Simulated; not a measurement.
# ZrSeS (P3m1): notebook

Runs on ZrSeS. Level: PBEsol+U. Tasks: relaxation of cell and atoms.

Program: an electronic-structure code. These are calculated values, not measurements. Logs are shortened: lines on timing, memory, paths and dates and some standing lists are left out, and cuts for length are marked.

## 1. Starting point

Symmetry: P3m1, No. 156, trigonal system. Conventional cell: a = 3.750 Å, b = 3.750 Å, c = 6.235 Å, α = 90.00°, β = 90.00°, γ = 120.00°. Zr (site symmetry 3m) has 3 S at 2.57 Å and 3 Se at 2.70 Å as nearest neighbours. Se (site symmetry 3m) is surrounded by 3 Zr at 2.70 Å. Around S (site symmetry 3m) lie 3 Zr at 2.57 Å.

The cell comes from a database or a generator and needn't be the stable form of this composition.

## 2. Relaxation of cell and atoms, PBEsol+U

Contents of input.yaml:

```yaml
crystal:
  lattice:
    - [3.7500238339, 0.0, 0.0]
    - [-1.8750119169, 3.2476159049, 0.0]
    - [0.0, 0.0, 6.2348208942]
  atoms:
    - { symbol: Zr, position: [0.0, 0.0, 0.01250955] }
    - { symbol: Se, position: [0.6666666667, 0.3333333333, 0.75337843] }
    - { symbol: S, position: [0.3333333333, 0.6666666667, 0.23411203] }
hamiltonian:
  xc: pbesol
  pseudopotentials: { kind: paw }
  hubbard: { sites: [{ species: Zr, l: d, u_eff: 1.0 }] }
kpoints:
  mp_grid: { grid: [8, 8, 5] }
scf:
  occupations: { method: fermi_dirac, width: 0.05 }
output:
  forces: true
  stress: true
  eigenvalues: true
relax:
  f_tol: 0.01
  max_steps: 40
  cell: { stress_tol: 0.05 }
```

Potentials or basis: built-in PAW.

Started as:

```sh
> dft run input.yaml --threads 2 --pin off --max-ram 5632MiB --backend cpu --events-out ev --progress --plain --runs-dir out
```

The log of the run:

```text
Warning: RAYON_NUM_THREADS=2 ignored (pool sized by the plan → 2); use --threads N
Zr: projections on atomic orbitals take those of the free atom [Ar 3d10] 4s2 4p6 4d2 5s2, of charge +0.00 (hamiltonian.pseudopotentials.projection_atoms); the dataset's partial waves leave at most 4.4e-6 of an orbital's norm unspanned inside its sphere
Se: projections on atomic orbitals take those of the free atom [Ar] 3d10 4s2 4p4, of charge +0.00 (hamiltonian.pseudopotentials.projection_atoms); the dataset's partial waves leave at most 2.3e-6 of an orbital's norm unspanned inside its sphere
S: projections on atomic orbitals take those of the free atom [Ne] 3s2 3p4, of charge +0.00 (hamiltonian.pseudopotentials.projection_atoms); the dataset's partial waves leave at most 1.6e-7 of an orbital's norm unspanned inside its sphere
Engine: dft, x86_64-unknown-linux-gnu
Pseudopotentials: kind: paw
Pseudopotential: Zr, paw, valence charge 12, recommended cutoff 420 eV (normal), Zr.paw
Pseudopotential: Se, paw, valence charge 16, recommended cutoff 420 eV (normal), Se.paw
Pseudopotential: S, paw, valence charge 6, recommended cutoff 420 eV (normal), S.paw
Functional definition: PBEsol
  exchange = pbesol_x
  correlation = pbesol_c
Crystal: 3 atoms, lattice volume = 75.932 Å³
Basis set: ecut = 420 eV, 1521 PW (Γ), exchange–correlation on 54×54×90 points (8 copies of the dense FFT grid, shifted against one another)
Bands: 21, of which v1, the nominal top of the filled ones, is band 17 counted from 1 (16 counted from 0)
Symmetry: 6 space group operations
Space group: P3m1 (ITA 156), of the structure as read, at distance tolerance 4.2e-5 Å
k-points: 40 of 320 (time reversal used)
Non-local potential: Zr, projectors of the file, l = 0: 3, l = 1: 2, l = 2: 2, l = 3: 2
Non-local potential: Se, projectors of the file, l = 0: 2, l = 1: 2, l = 2: 3, l = 3: 1
Non-local potential: S, projectors of the file, l = 0: 2, l = 1: 2, l = 2: 2
PAW form: soft (Blöchl's): semilocal exchange-correlation on the pseudo side does not see the compensation charge
PAW frozen core: Zr, regenerated for the run's functional, and the local potential with it (the file was generated under x = pbe(κ = 0.804, μ = 0.2195149727645171), c = pbe(β = 0.06672455060314922))
PAW frozen core: Se, regenerated for the run's functional, and the local potential with it (the file was generated under x = pbe(κ = 0.804, μ = 0.2195149727645171), c = pbe(β = 0.06672455060314922))
PAW frozen core: S, regenerated for the run's functional, and the local potential with it (the file was generated under x = pbe(κ = 0.804, μ = 0.2195149727645171), c = pbe(β = 0.06672455060314922))
PAW one-centre angular grid: Zr, 590 points (default); XC on 64 Gauss nodes
PAW one-centre angular grid: Se, 590 points (default); XC on 64 Gauss nodes
PAW one-centre angular grid: S, 110 points (default); XC on 64 Gauss nodes
Initial density: superposition of atomic densities (chi_scale 0.1, normalization cell, long waves of neutral atoms under a Hubbard term (reshape's long-wave potential 0.07 eV rms, cloud 2.95 Å wide))
Initial wavefunctions: pseudopotential atomic-orbital guess
Functional: x = pbesol(κ = 0.804, μ = 0.12345679012345678), c = pbesol(β = 0.046)
SCF iter   1: F=—  HF=-10443.022398 eV  |F-HF|=—  |Δ(HF+E_count)|=         —  Δρ=6.14e-2  dr2=1.12e1  ethr=3.10e-3  ⟨swp⟩=5.8  Hψ=3918  notcnv=0
preconditioner: auto → LDOS  [insulator: Δε(μ)=0.114 eV  Ē_g=6.951 eV  σ=0.050 eV  W_gap=0.51  n_scr=22 (ndim 8)  ℏωp=17.0 eV  f_vac=0.027  D(μ)=0.83/eV (n_scr^D=2)  ε∞_Penn≈7.0  β→1.0]
SCF iter   2: F=—  HF=-10442.287268 eV  |F-HF|=—  |Δ(HF+E_count)|=   7.35e-1  Δρ=4.33e-2  dr2=4.96e0  ethr=3.10e-3  ⟨swp⟩=4.0  Hψ=2269  notcnv=0
preconditioner: auto → Resta (q_TF=auto, 2.386 Å⁻¹)  ε∞=5.0  [insulator: Δε(μ)=1.758 eV  Ē_g=8.484 eV  σ=0.050 eV  W_gap=1.00  n_scr=22 (ndim 8)  ℏωp=17.0 eV  f_vac=0.089  D(μ)=0.00/eV (n_scr^D=0)  ε∞_Penn≈5.0  β→0.5]
SCF iter   3: F=—  HF=-10441.173532 eV  |F-HF|=—  |Δ(HF+E_count)|=    1.11e0  Δρ=1.30e-2  dr2=1.53e-1  ethr=3.10e-3  ⟨swp⟩=3.0  Hψ=2125  notcnv=0
[... 86 lines left out ...]
SCF converged after 6 iterations
Free energy (F): -10441.157316 eV
Harris-Foulkes:  -10441.157316 eV  (|F-HF|=1.46e-11)
Internal energy: -10441.157254 eV  (E = F + TS)
E sigma→0 (E₀):  -10441.157285 eV
Entropy (-TS):   -0.000063 eV (-0.021 meV/atom)
Fermi energy:    8.465168 eV
--- Per-component energies (eV) ---
  E_band       = -531.370644
  E_kinetic    = 558.516434
  E_local      = -3828.032566  (includes V_loc(G=0)·N_el)
  E_nonlocal   = -484.983256
  E_hartree    = 1733.318988
  E_xc         = -360.879396
  E_vxc        = -376.976615  (∫ρ·V_xc dr)
  E_hubbard    = 0.951118  (on-site DFT+U / exact-exchange correction)
  E_vhub       = 0.550584  (the Hubbard potential's part of the band-sum identity)
  E_paw        = -5350.990582  (= ΣΔE_a)
  E_vpaw       = 132.917331  (= ΣTr[D̂ρ^β])
  E_aug_tail   = -0.000581  (compensation charges beyond the density's cutoff)
  E_ewald      = -2710.293533
  E_core_change = 1.236120  (= ΣΔE_core)
  E_smearing   = -0.000063  (= −TS)
  E_closure    = -0.000000  (closes the sum)
  Σ components = -10441.157316   (vs F -10441.157316, Δ=0.00e0)
--- Forces (eV/Å), atoms counted from 1 ---
  atom   1  Zr     0.00000000     0.00000000    -0.00065799
  atom   2  Se    -0.00000000    -0.00000000    -0.00006197
  atom   3  S      0.00000000     0.00000000     0.00071951
  max |Σ_I F_I| component: 4.58e-7 eV/Å
--- Stress (GPa, compression-positive) ---
        0.000378      -0.000000       0.000000
       -0.000000       0.000378       0.000000
        0.000000       0.000000       0.006106
  P = ⅓ Tr σ = 0.0023 GPa (0.023 kbar)
--- Band table (eV; the first three rows and the last of 40) ---
  k-point 0: bands = ["-41.1967", "-38.5007", "-38.5007", "-38.4942", "-38.4942", "-38.4922", "-19.2822", "-19.1475", "-19.1475", "-4.9755", "-3.5734", "3.4163", "5.2174", "5.2174", "8.0277", "8.1795", "8.1795", "9.4943", "9.4943", "10.0823", "12.6860"]
  k-point 1: bands = ["-41.1966", "-38.5007", "-38.5007", "-38.4942", "-38.4942", "-38.4922", "-19.2824", "-19.1475", "-19.1475", "-4.8986", "-3.6966", "3.7037", "5.2304", "5.2304", "7.3592", "8.1246", "8.1246", "9.4839", "9.4839", "10.2999", "12.8209"]
  k-point 2: bands = ["-41.1964", "-38.5007", "-38.5007", "-38.4942", "-38.4942", "-38.4922", "-19.2827", "-19.1475", "-19.1475", "-4.7311", "-3.9361", "4.3709", "5.2519", "5.2519", "6.2846", "8.0387", "8.0387", "9.4664", "9.4664", "10.4592", "13.0522"]
  k-point 39: bands = ["-41.1792", "-38.5005", "-38.4992", "-38.4941", "-38.4939", "-38.4917", "-19.3427", "-19.2757", "-19.2211", "-3.7717", "-3.5462", "4.0461", "4.4318", "5.0644", "5.7430", "6.0469", "6.4100", "9.9371", "10.7679", "10.9284", "12.7826"]
Occupation matrices written to <dir>
--- Relaxed structure (6 steps of the walk, 6 accepted, 1 SCFs on fresh bases) ---
  F+E_penalty+E_count = -10441.15731628 eV   max|allowed force component| = 7.197e-4 eV/Å   (the final SCF, on the basis selected at the relaxed cell)
  cell:  # Å, volume = 71.6925 Å³
    - [3.701355619738526, -2.8492919717156103e-11, -6.0263113745113137e-33]
    - [-1.8506778098445873, 3.205467995148104, 3.800920025545422e-33]
    - [-1.0019395539135633e-32, 1.5123615908129264e-33, 6.042563035294455]
  atoms:
    - { symbol: Zr, position: [2.1178388927437263e-34, -3.294604754601368e-35, 0.013091853084089718] }
    - { symbol: Se, position: [0.6666666666666667, 0.3333333333333333, 0.7432530929514418] }
    - { symbol: S, position: [0.33333333333333337, 0.6666666666666666, 0.2436550639644684] }
```

occupation_matrices:

```text
# The occupation matrices of the corrected shells as a run of the program 0.0.0 ended. An entry of
# hamiltonian.hubbard.sites starts from them by `starting_ns: <path of this file>`, where that key's refused
# combinations let it.
# Free energy -10441.157316 eV.
# projection_atom_Zr: [Ar 3d10] 4s2 4p6 4d2 5s2
[... 18 lines left out ...]
  site0_d:
    matrix:
      - [0.19354776957648198, -6.091449463554796e-19, -3.727856358960342e-18, -4.304563163307263e-18, 5.488677611298805e-18]
      - [-1.1873861050144154e-18, 0.3137060858810553, 2.108980066371083e-18, 1.841483639210784e-12, 0.07973936405188682]
      - [-6.040820993596085e-18, 8.180512232289907e-18, 0.3137060858810553, 0.07973936405188681, -1.841479077594862e-12]
      - [-5.171924901295666e-18, 1.841484145171798e-12, 0.07973936405188682, 0.26534624163231874, -3.5783838333476305e-18]
      - [3.753954135321998e-18, 0.07973936405188682, -1.8414766200699377e-12, 4.516992387877469e-18, 0.26534624163231874]
```

Run time: 2.2 min. Hardware: 2 threads of Intel Xeon at 2.50GHz (Skylake/Cascade Lake), shared host; peak memory 0.5 GiB.

Results:

| Item | Value |
| --- | --- |
| Free energy | -10441.1573 eV |
| Relaxed volume | 23.90 Å³/atom |
| Relaxed cell | a = 3.701 Å, b = 3.701 Å, c = 6.043 Å, α = 90.00°, β = 90.00°, γ = 120.00° |
| Space group after relaxing (to 0.05 Å) | P3m1 (No. 156) |
| Energy gained by relaxing | 5.2 meV/atom |
| Ionic steps | 7 |
| Pressure after relaxing | 0.0 GPa |
| Band gap on the k mesh | 0.61 eV, indirect (least direct gap 1.31 eV) |

Step by step:
| step | energy change (eV) | largest force (eV/Å) | volume (Å³) |
| --- | --- | --- | --- |
| 1 | 0.0000 | 0.1115 | 75.93 |
| 2 | -0.0044 | 0.0179 | 71.30 |
| 3 | -0.0146 | 0.0369 | 72.97 |
| 4 | -0.0155 | 0.0152 | 72.49 |
| 5 | -0.0161 | 0.0129 | 71.53 |
| 6 | -0.0161 | 0.0007 | 71.69 |
| 7 | -0.0157 | 0.0007 | 71.69 |

Final structure:
```
Zr Se S
1.0
     3.70136    0.00000    0.00000
    -1.85068    3.20547    0.00000
     0.00000    0.00000    6.04256
Zr Se S
1 1 1
Direct
  0.00000 0.00000 0.01309
  0.66667 0.33333 0.74325
  0.33333 0.66667 0.24366
```

Levels at points of the mesh, in eV from the valence-band top:
| k point | band 13 | band 14 | band 15 | band 16 | band 17 | band 18 | band 19 | band 20 | band 21 |
| --- | --- | --- | --- | --- | --- | --- | --- | --- | --- |
| (0.00, 0.00, 0.00) | -2.96 | -2.96 | -0.15 | 0.00 | 0.00 | 1.31 | 1.31 | 1.90 | 4.51 |
| (0.00, -0.50, 0.00) | -2.98 | -2.80 | -2.73 | -2.11 | -1.26 | 0.77 | 2.95 | 3.27 | 5.13 |

Eigenvalues of the final occupation matrices:
```csv
site,spin,trace,eigenvalues
site 1,1,1.35,0.19 0.21 0.21 0.37 0.37
```

Caveat: odd divisions of the mesh miss points on the zone boundary, where band edges often lie, so the gap on the mesh can be too wide; the plane-wave basis is chosen anew once the cell has moved, so the energies of steps on either side of that aren't comparable; this functional lacks dispersion, which binds the layers, so the pressure and a relaxed spacing across them are unreliable; the PAW data sets come from PBE, with cores solved anew for the run's functional, which leaves a small shift of forces and pressure. A k mesh can miss the band edges.

(Part 1 of 2 ends here.)
